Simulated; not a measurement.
# Elastic constants of SnSb (Fm-3m), step by step

```
Sn Sb
1.0
     0.00000    3.04375    3.04375
     3.04375    0.00000    3.04375
     3.04375    3.04375    0.00000
Sn Sb
1 1
Direct
  0.00000 0.00000 0.00000
  0.50000 0.50000 0.50000
```

Unless marked otherwise, the numbers come from PBEsol, all-electron LAPW, scalar-relativistic. k mesh 12×12×12, Fermi-Dirac smearing of 0.050 eV, basis error target 1 meV/atom. The cell was relaxed by PAW under this functional.

The cell is cubic and carries a residual pressure of -0.02 GPa at this level. Each strain component that symmetry leaves independent is applied at ±0.008, the ions relax wherever a strain frees them, and the stress (tension positive, GPa) is read. Shears are engineering strains, γ = 2ε.

| strain | size | σxx | σyy | σzz | σyz | σxz | σxy |
| --- | --- | --- | --- | --- | --- | --- | --- |
| xx | -0.008 | -1.0788 | -0.1768 | -0.1768 | 0.0000 | 0.0000 | 0.0000 |
| xx | +0.008 | 1.0554 | 0.1842 | 0.1842 | 0.0000 | 0.0000 | 0.0000 |
| yz | -0.008 | 0.0164 | 0.0198 | 0.0198 | -0.0824 | 0.0000 | 0.0000 |
| yz | +0.008 | 0.0164 | 0.0198 | 0.0198 | 0.0824 | 0.0000 | 0.0000 |

A central difference gives one constant, for example C11 ≈ (1.0554 − (-1.0788))/(0.016) = 133.4 GPa; the program then imposes the crystal's symmetry on the whole matrix.

What are the independent elastic constants?

C11 = 133.4, C12 = 22.6, C44 = 10.3 GPa.

Do they meet the Born conditions?

C11 − C12 = 110.8, C11 + 2C12 = 178.5 and C44 = 10.3 GPa must all be positive, so the crystal is elastically stable; that says nothing yet of its phonons.

What moduli does a random aggregate of grains have?

B = (C11 + 2C12)/3 = 59.5 GPa. G_V = (C11 − C12 + 3C44)/5 = 28.3 and G_R = 5(C11 − C12)C44/(4C44 + 3(C11 − C12)) = 15.3, so G_H = 21.8 GPa. Then E = 9BG/(3B + G) = 58.3 GPa, ν = (3B − 2G)/(6B + 2G) = 0.337 and B/G = 2.73, on the ductile side of Pugh's 1.75 (a rule of thumb).

With the density of 7.080 g/cm³, how fast does sound travel, and what Debye temperature follows?

| direction | slow (m/s) | middle (m/s) | fast (m/s) |
| --- | --- | --- | --- |
| [100] | 1206 | 1206 | 4340 |
| [110] | 1206 | 2798 | 3531 |
| [111] | 2388 | 2388 | 3216 |

The mean of v⁻³ over directions and branches gives v_m = 1820 m/s and θ_D = (ħ/k_B) v_m (6π²n)^(1/3) = 178 K, n being atoms per volume. Young's modulus spans 29 to 127 GPa over directions, and the universal anisotropy index is 4.28.

How far do the constants move if PAW replaces LAPW in the same cell?

```csv
constant,LAPW (GPa),PAW (GPa),difference
C11,133.4,133.3,-0.1
C12,22.6,22.6,0.0
C44,10.3,10.2,-0.1
```

How do the constants change if the ions are clamped to the homogeneous strain?

None moves by more than 0.3 GPa: by symmetry a homogeneous strain puts no force on these sites.

What happens at 20 GPa (cell relaxed there)?

The volume falls to 0.8138 of its value, and C11 = 330.0, C12 = 54.2, C44 = 5.2 GPa (slopes of the stress), in this structure whether or not another phase takes over.

Keep in mind: responses of metals move with mesh and smearing; the frozen-core PAW files of the compared runs were fitted under PBE, their cores solved anew for this functional.

Timing: 4 timed runs behind this (PBEsol elastic-constant; inputs of 2 atoms) took 31 s to 2.7 min of wall time each, on one thread of Intel Xeon 6975P-C (Granite Rapids). Launch command: `dft run input.yaml --threads 1 --pin off --max-ram 2048MiB --backend cpu --events-out ev --progress --plain --runs-dir out`. The hosts were shared with other jobs. The program was a development build.
